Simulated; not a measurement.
# ThPb3 under changes of volume

One of the cells (29.182 Å³/atom); the others are scaled copies at fixed shape and fractional positions:

```
CELL_PARAMETERS angstrom
4.88715 0.00000 0.00000
0.00000 4.88715 0.00000
0.00000 0.00000 4.88715
ATOMIC_POSITIONS crystal
Th 0.00000 0.00000 0.00000
Pb 0.50000 0.50000 0.00000
Pb 0.50000 0.00000 0.50000
Pb 0.00000 0.50000 0.50000
```

- Program: an electronic-structure code
- Functional: PBEsol
- Potentials or basis: all-electron LAPW, scalar-relativistic
- Cutoff: 159 eV (chosen from the basis error)
- Basis error allowed: 0.001 eV/atom
- k mesh: 6 × 6 × 6
- Occupations: fermi-dirac, width 0.05 eV
- Spin: no spin polarisation

```tsv
volume (Å³/atom)	energy over the lowest point (meV/atom)	pressure (GPa)
27.465	?	?
28.037	0.00	0.5
28.609	0.87	-0.9
29.182	6.25	-2.1
29.754	15.63	-3.1
30.326	28.58	-4.1
```

Question: What does the run at 27.465 Å³/atom give?

Answer: Energy over the lowest point 4.19 meV/atom; pressure 2.0 GPa.

Worked out: A Birch-Murnaghan fit of order 3 (a polynomial in V^(-2/3)) to the other rows has its minimum at 28.22 Å³/atom with B0 = V·E''(V) = 67 GPa and B' = 4.7. It gives 4.18 meV/atom at 27.465 Å³/atom, against the run's 4.19, and -dE/dV = 1.9 GPa, against 2.0.

Energies are extrapolated to zero smearing.

The runs don't all hold the same shells in valence.

Run times: 6 timed runs behind this (PBEsol single point; inputs of 4 atoms) took 9.1 to 10 s of wall time each (median 9.3 s), on 4 threads of Arm Neoverse V2. Launch command: `dft run input.yaml --threads 4 --pin off --max-ram 12288MiB --backend cpu --events-out ev --progress --plain --runs-dir out`. The hosts were shared, so the times are rough. The program was a development build.
